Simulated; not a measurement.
Runs of the program on Mo2N. The structure is tetragonal, space group I4_1/amd (No. 141). The conventional cell has a = 4.200 Å, b = 4.200 Å, c = 8.000 Å, α = 90.00°, β = 90.00°, γ = 90.00°. Mo (site symmetry 2mm) is surrounded by 3 N at 2.06 to 2.10 Å. Around N (site symmetry -4m2) lie 6 Mo at 2.06 to 2.10 Å.

```csv
task,level,potentials or basis,spin,k mesh,cutoff (eV),points for each segment of the path,gap on the mesh (eV),pressure (GPa),largest force (eV/Å)
single point,PBE,built-in PAW,off,12 × 12 × 12,420,-,none,10.6,0.40
band structure,PBE,built-in PAW,off,9 × 9 × 9,420,14,none,10.6,0.38
band structure,PBE,PseudoDojo standard (PBE files),off,9 × 9 × 9,1143,14,none,11.1,(b)
band structure,r2SCAN,built-in PAW,off,9 × 9 × 9,500,14,none,(a),0.52
band structure,PBEsol,built-in PAW,"SOC, no magnetisation",9 × 9 × 9,420,14,none,1.3,(c)
```

Alike in all rows: cell as given; smearing fermi-dirac 0.05 eV.

Task: Fill in the values left out.

Result: (a) 7.7; (b) 0.41; (c) 0.23.

Caveats: the PAW data sets come from PBE, with cores solved anew for the run's functional, which leaves a small shift of forces and pressure (some runs).

A k mesh can miss the band edges, and rows without SOC leave out spin-orbit coupling on Mo.

A gap of «none» marks a metal or a gap under the smearing width.

Wall-clock times with 6 atoms in the input: PBE single point, 12 s; r2SCAN band structure, 31 s; PBE band structure (2 runs), 19 to 52 s each; PBEsol band structure with spin-orbit coupling, 2.9 min. They ran on 2 threads of Arm Neoverse V1. This isn't a like-for-like benchmark. The hosts were shared, so the times are rough. The program was a development build.
